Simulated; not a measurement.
One structure, 3 elements: TaN, TaP, TaAs

Plane-wave DFT with scalar-relativistic PAW potentials, cutoff 420 eV, Γ-centred meshes chosen by cell and gap, Gaussian smearing with energies taken to zero width. Every cell was relaxed (cell and atoms) in a run of its own, within the symmetry of its start. Functional: PBE.

All members share space group I4_1md and the same sites; only the element on one set of sites changes (N, P, As). Members needn't be the stable form of their composition. Energies over the elements, where given, are against the elements' standard states in the same functional (H₂, N₂, O₂ and halogens uncorrected, Hg as a solid). The first member:

Space group I4_1md (No. 109). a = 2.915 Å, b = 2.915 Å, c = 10.288 Å, α = 90.00°, β = 90.00°, γ = 90.00°
```csv
atom,site,symmetry,x,y,z
Ta,4a,2mm.,0.5000,0.5000,0.9988
N,4a,2mm.,0.0000,0.0000,0.9172
```

| compound | V (Å³/atom) | a (Å) | c (Å) | gap on mesh (eV) | energy over elements (eV/atom) |
| --- | --- | --- | --- | --- | --- |
| TaN | 10.93 | 2.915 | 10.288 | 0.71 | -1.101 |
| TaAs | 17.59 | 3.463 | 11.735 | 0.00 | -0.546 |

**Question.** Predict the member with P.

**Answer.** V (Å³/atom) 15.88, a (Å) 3.337, c (Å) 11.407, gap on mesh (eV) 0.00, energy over elements (eV/atom) -0.966. Interpolating linearly in period between N and As would give 14.26 Å³/atom (10.2 % too small), with -0.823 eV/atom over the elements. Over the whole series the volume grows at each step down the group; a gap opens only for N (gaps under about 0.1 eV aren't resolved; a zero can be real, or an error of the semilocal functional, which closes small gaps); binding against the elements weakens. Less electronegative, larger anions gain less from charge transfer and lattice energy, in line with the weaker binding.

Spin-orbit coupling is left out, which matters for the bands of heavy elements.

Time and hardware: 6 of the runs behind this needed 4 to 68 s of wall time each (median 11 s), on 1 to 2 threads of AMD EPYC 9R45 (Zen 5) or Intel Xeon 6975P-C (Granite Rapids), where recorded. Launch command of the longest: `dft run input.yaml --threads 2 --pin off --max-ram 4096MiB --backend cpu --events-out ev --progress --plain --runs-dir out`. Some hosts were shared, and the program was a development build.
